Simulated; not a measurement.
A sound run on TiRh (Pm-3m), free moments (DFT, PBE, all-electron LAPW, scalar-relativistic):

```yaml
crystal:
  lattice:
    - [3.115202, 0.0, 0.0]
    - [0.0, 3.115202, 0.0]
    - [0.0, 0.0, 3.115202]
  atoms:
    - { symbol: Ti, position: [0.5, 0.5, 0.5], spin: 1.0 }
    - { symbol: Rh, position: [0.0, 0.0, 0.0], spin: 1.0 }
magnetization:
  spin_polarized: true
kpoints:
  mp_grid: { grid: [12, 12, 12] }
scf:
  occupations: { method: fermi_dirac, width: 0.05 }
  lower_state_search: "off"
hamiltonian:
  xc: pbe
  pseudopotentials: { kind: all_electron, lapw: { basis_error: 0.0005 } }
output:
  forces: true
  stress: true
  eigenvalues: false
  populations: true
  dos: { projected: true, de: 0.1, e_range: [-8, 5] }
```

It converged in 20 iterations. The moments died out: the run ends unmagnetised. Pressure -1.02 GPa.

The input is then changed, output keys apart:

```diff
-  occupations: { method: fermi_dirac, width: 0.05 }
-  lower_state_search: "off"
+  occupations: { method: fermi_dirac, width: 0.3 }
+  lower_state_search: standard
+  convergence: { dr2_threshold: 1.0e-05 }
```

Task: What happens?

Result: The run converged. Free energy -153422.4392 eV against -153422.0829 eV (not comparable, since the functional, the files or the filling changed), cell moment 0.00 μB, pressure 0.65 GPa. These settings were drawn wide on purpose, so the numbers show their effect and aren't offered as converged values.
```
Warning: scf.convergence.dr2_threshold = 1e-5 eV is looser than this run's default, which is 1e-7 eV or tighter. The error in the forces grows as the threshold's square root, so leave the key out unless less accurate forces are enough
Warning: output.stress: scf.convergence.dr2_threshold = 1e-5 eV is looser than the 1e-7 eV advised for a printed stress on datasets or a basis made for the crystal, by an estimate of what a threshold leaves in their stress. Set scf.convergence.dr2_threshold to 1e-7 eV or tighter
settings of this run that can trade accuracy for cost: output.eigenvalues: false. Do not mix this run's numbers with those of runs without the same settings; the input reference describes each key
Ti: projections on atomic orbitals take those of the free atom 1s2 2s2 2p6 3s2 3p6 3d2 4s2, of charge +0.00 (hamiltonian.pseudopotentials.projection_atoms)
Rh: projections on atomic orbitals take those of the free atom 1s2 2s2 2p6 3s2 3p6 3d10 4s2 4p6 4d8 5s1, of charge +0.00 (hamiltonian.pseudopotentials.projection_atoms)
LAPW: plane waves up to 8.620 Å⁻¹, error target 5.0e-4 eV per atom; small_component_spin mean_spin; Ti in spheres of 1.324 Å, 12 of its electrons in bands, Dirac shells []; Rh in spheres of 1.374 Å, 27 of its electrons in bands, Dirac shells [] (how accurate: hamiltonian.pseudopotentials.lapw.basis_error, Limitations)
band count auto-derived: 26 (N_el = 39.0; filled up to band 20; 25 by the electrons, moments and atoms)
Engine: dft
Pseudopotentials: kind: all_electron
Pseudopotential: Ti, LAPW, valence charge 12, lapw/all_electron/scalar/gaussian/Ti, Koelling and Harmon's equation, gaussian nucleus
Pseudopotential: Rh, LAPW, valence charge 27, lapw/all_electron/scalar/gaussian/Rh, Koelling and Harmon's equation, gaussian nucleus
Functional definition: PBE
  parameter kappa = 0.804
  parameter beta = 0.06672455060314922
  exchange = pbe_x(kappa = kappa, mu = beta*pi^2/3)
  correlation = pbe_c(beta = beta)
Crystal: 2 atoms, lattice volume = 30.231 Å³
Basis set: ecut = 283.1286678739184 eV, 341 PW (Γ), exchange–correlation at level 2
[...]
  E_atoms      = -153406.647636  (free atoms, spherical and without spin; not in F)
  Σ components = -153422.439172   (vs F -153422.439172, Δ=0.00e0)
  Basis errors (estimates in eV, not in F): energy 1.0e-4 per atom: plane waves 8.0e-5 (4.2e-5 summed), levels above the bands 7.1e-14, relativity 1.5e-8, radial functions 2.4e-5, core shells 3.3e-7; eigenvalues (radial functions only) 1.1e-6; not estimated: angular momenta, meshes, grids; target (lapw.basis_error) 5.0e-4; muffin-tin radii Ti 1.324 Å, Rh 1.374 Å
--- Forces (eV/Å), atoms counted from 1 ---
  atom   1  Ti    -0.00000000     0.00000000     0.00000000
  atom   2  Rh    -0.00000000     0.00000000    -0.00000000
  max |Σ_I F_I| component: 3.68e-30 eV/Å
--- Stress (GPa, compression-positive) ---
        0.650114      -0.000000       0.000000
       -0.000000       0.650114       0.000000
        0.000000       0.000000       0.650114
  P = ⅓ Tr σ = 0.6501 GPa (6.501 kbar)
--- Löwdin populations: 2 sites ---
  site symbol       q [e]    m [muB]
     0     Ti     21.6276    -0.0000
     1     Rh     45.1572    -0.0000
  spilling = 0.003213 (of n_electrons = 67.000000)
settings of this run that can trade accuracy for cost: output.eigenvalues: false. Do not mix this run's numbers with those of runs without the same settings; the input reference describes each key
```

Run times: of two timed runs behind this (inputs of 2 atoms), the shorter took 62 s of wall time and the longer 82 s, on one thread of Arm Neoverse V2. Launch command: `dft run input.yaml --threads 1 --pin off --max-ram 3072MiB --backend cpu --events-out ev --progress --plain --runs-dir out`. The hosts were shared, so the times are rough. The program was a development build.
